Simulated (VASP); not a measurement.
A run of VASP 6.6.1:

File INCAR:

```
SYSTEM = SnS
  PREC = Accurate
  ENCUT = 520
  EDIFF = 1E-7
  ISMEAR = -1
  SIGMA = 0.05
  LREAL = .False.
  LASPH = .True.
  NELM = 100
  ALGO = Normal
  ISIF = 2
  LWAVE = .False.
  LCHARG = .False.
  GGA = PS
  NBANDS = 17
```

Contents of KPOINTS:

```
Automatic mesh
0
Gamma
  8 8 8
  0 0 0
```

Contents of POSCAR:

```
SnS
1.0
    0.0000000000      2.9000000000      2.9000000000
    2.9000000000      0.0000000000      2.9000000000
    2.9000000000      2.9000000000      0.0000000000
Sn S
1 1
Direct
    0.5000000000      0.5000000000      0.5000000000
    0.0000000000      0.0000000000      0.0000000000
```

Potentials or basis: VASP PAW PBE potentials, release 64 (Sn_d, S).

Command:

```bash
$ cat potpaw_PBE.64/Sn_d/POTCAR potpaw_PBE.64/S/POTCAR > POTCAR
$ mpirun -np 1 vasp_std > vasp.out
```

Hardware: 1 thread of Intel(R) Xeon(R) Platinum 8488C (Sapphire Rapids) (shared host).

Question: Estimate the wall time of this run.

Answer: Wall time 14 s on 1 thread of Intel(R) Xeon(R) Platinum 8488C (Sapphire Rapids) (shared host), peak memory 0.17 GiB. Counts: scf iterations 13, k points 29.
